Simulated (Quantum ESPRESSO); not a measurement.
Runs of Quantum ESPRESSO 7.5 on AgI. The structure is cubic, space group Fm-3m (No. 225). Conventional cell: a = 6.169 Å, b = 6.169 Å, c = 6.169 Å, α = 90.00°, β = 90.00°, γ = 90.00°. Around I (site symmetry m-3m) lie 6 Ag at 3.08 Å. Around Ag (site symmetry m-3m) lie 6 I at 3.08 Å. Measurements of this composition are mostly on another form, of space group No. 229.

| level | potentials or basis | form of the LDA correlation | pressure (GPa) |
| --- | --- | --- | --- |
| BLYP | GBRV 1.5 PBE | - | (a) |
| LDA | GBRV 1.5 LDA | PZ81 | -5.4 |
| PBEsol | GBRV 1.5 PBEsol | - | -3.5 |
| WC | GBRV 1.5 PBE | - | -3.5 |
| AM05 | GBRV 1.5 PBE | - | -2.7 |

Alike in all rows: task dielectric tensor; no spin polarisation; cell as given; k mesh 6 × 6 × 6, shifted; cutoff (eV) 762; smearing fermi-dirac 0.05 eV.

**Question.** Fill in the values left out.

**Answer.** (a) 3.1.

Caveats: the cell is more than 3 GPa from zero pressure, which shifts response properties (some runs); the potentials were made for another functional, which shifts forces and pressure (some runs).

Run times: 5 timed runs behind this (inputs of 2 atoms) took 3.1 to 3.5 min of wall time each (median 3.4 min), on one thread of Intel Xeon 6975P-C (Granite Rapids). The hosts were shared, so the times are rough.
